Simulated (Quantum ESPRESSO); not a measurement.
Crystal: SiO2.

```
CELL_PARAMETERS angstrom
3.97557 2.29530 2.61654
-3.97557 2.29530 2.61654
0.00000 -4.59060 2.61654
ATOMIC_POSITIONS crystal
Si 0.28433 0.50000 0.71567
Si 0.50000 0.71567 0.28433
Si 0.71567 0.28433 0.50000
O 0.33352 0.66648 0.00000
O 0.66648 0.00000 0.33352
O 0.00000 0.33352 0.66648
O 0.69051 0.50000 0.30949
O 0.50000 0.30949 0.69051
O 0.30949 0.69051 0.50000
```

The cell comes from a database or a generator and needn't be the stable form of this composition.

| Property | Result |
| --- | --- |
| Program | Quantum ESPRESSO 7.5 |
| Task | single point |
| Functional | PBE |
| Potentials or basis | SSSP 1.3 efficiency PBE |
| Cutoff | 748 eV |
| Density cutoff | 5987 eV |
| k mesh | 5 × 5 × 5 |
| Occupations | fermi-dirac, width 0.05 eV |
| Spin | no spin polarisation |

On this cell: pressure 4.4 GPa; largest force 0.457 eV/Å; band gap on the k mesh 5.70 eV, indirect (least direct gap 5.73 eV).

The same run follows on a disturbed copy (atoms moved at random, drawn with an rms of 0.05 Å):

```
CELL_PARAMETERS angstrom
3.97557 2.29530 2.61654
-3.97557 2.29530 2.61654
0.00000 -4.59060 2.61654
ATOMIC_POSITIONS crystal
Si 0.29809 0.51104 0.71716
Si 0.50199 0.72280 0.28192
Si 0.72500 0.28199 0.50598
O 0.32883 0.66441 0.99771
O 0.65689 0.99418 0.31737
O 0.00316 0.33678 0.66226
O 0.69334 0.49740 0.31900
O 0.49368 0.31114 0.69276
O 0.31652 0.69124 0.50483
```

**Question.** What changes?

**Answer.** The energy moves by +58.3 meV/atom; pressure 6.2 GPa; largest force 4.456 eV/Å; band gap on the k mesh 5.64 eV, indirect (least direct gap 5.70 eV).

Forces on the atoms (eV/Å):
```
Si  -0.481 -1.643 -2.369
Si   2.248 -2.283 -2.588
Si  -1.508 -0.504 -1.981
O   -0.556 -0.958  1.419
O   -1.420  1.590  3.912
O    1.314 -0.044  1.616
O   -1.274  1.163 -0.153
O    2.942  0.653  0.091
O   -1.265  2.025  0.053
```

Stress tensor (GPa, compression positive):
```
 4.58 -2.76 -0.33
-2.76  6.96  0.72
-0.33  0.72  7.02
```

Caveats: an odd mesh through Γ misses points on the zone boundary, where band edges often lie.

Of two timed runs behind this (PBE single point; inputs of 9 atoms), the shorter took 2 min of wall time and the longer 4.4 min, on one thread of Arm Neoverse V1 or Arm Neoverse V2. Launch command of the longer: `OMP_NUM_THREADS=1 pw.x -in pw.in > pw.out`. The hosts were shared with other jobs.
